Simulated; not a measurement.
Input and command of a plane-wave DFT calculation:

```yaml
crystal:
  lattice:
    - [2.8204739372, 0.0, 0.0]
    - [0.0, 2.8204739372, 0.0]
    - [0.0, 0.0, 2.8204739372]
  atoms:
    - { symbol: Mn, position: [0.5, 0.5, 0.5], spin: 3.53 }
    - { symbol: Ni, position: [0.0, 0.0, 0.0], spin: 0.9 }
basis:
  ecutwfc: 420
kpoints:
  mp_grid: { grid: [8, 8, 8] }
hamiltonian:
  xc: pbesol
scf:
  occupations: { method: gaussian, width: 0.1 }
output:
  forces: true
  stress: true
  eigenvalues: true
  populations: true
magnetization:
  spin_polarized: true
relax:
  adjacent_minimum: "off"
  f_tol: 0.05
  max_steps: 60
  cell: { stress_tol: 0.5 }
```

```bash
dft run input.yaml --threads 1 --pin off --max-ram 2560MiB --backend cpu --events-out ev --progress --plain --runs-dir out
```

Processor: Intel(R) Xeon(R) Platinum 8488C (Sapphire Rapids), 1 thread, on a host shared with other jobs.

**Question.** Estimate time, memory and problem size.

**Answer.** About 9.6 s on 1 thread of Intel(R) Xeon(R) Platinum 8488C (Sapphire Rapids), with other jobs on the host, peak memory 0.39 GiB. It solves 23 bands at 35 k points (the mesh reduced by symmetry) with about 461 plane waves (on the last cell), in 39 SCF iterations over 4 ionic steps.
